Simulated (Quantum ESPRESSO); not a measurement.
# TaC under changes of volume

One of the cells (10.985 Å³/atom); the others are scaled copies at fixed shape and fractional positions:

```
Ta C
1.0
     0.00000    2.22300    2.22300
     2.22300    0.00000    2.22300
     2.22300    2.22300    0.00000
Ta C
1 1
Direct
  0.00000 0.00000 0.00000
  0.50000 0.50000 0.50000
```

* Program: Quantum ESPRESSO 7.5
* Functional: LDA
* Potentials or basis: PseudoDojo 0.4.1 SR LDA standard
* Cutoff: 1116 eV
* Density cutoff: 4463 eV
* k mesh: 10 × 10 × 10
* Occupations: fermi-dirac, width 0.05 eV
* Spin: no spin polarisation

```tsv
volume (Å³/atom)	energy over the lowest point (meV/atom)	pressure (GPa)
10.326	14.20	13.4
10.546	1.65	5.0
10.766	0.00	-2.5
10.985	8.14	-9.3
11.205	25.10	-15.4
11.425	?	?
11.645	81.95	-25.8
```

Problem. What does the run at 11.425 Å³/atom give?

Solution. Energy over the lowest point 49.97 meV/atom; pressure -20.9 GPa.

Worked out: A Birch-Murnaghan fit of order 3 (a polynomial in V^(-2/3)) to the other rows has its minimum at 10.69 Å³/atom with B0 = V·E''(V) = 360 GPa and B' = 4.3. It gives 49.97 meV/atom at 11.425 Å³/atom, against the run's 49.97, and -dE/dV = -20.8 GPa, against -20.9.

Energies are extrapolated to zero smearing.

Cost: 7 timed runs behind this (LDA single point; inputs of 2 atoms) took 11 to 12 s of wall time each (median 12 s), on one thread of Intel Xeon 6975P-C (Granite Rapids). Launch command: `OMP_NUM_THREADS=1 pw.x -in pw.in > pw.out`. The hosts were shared, so the times are rough.
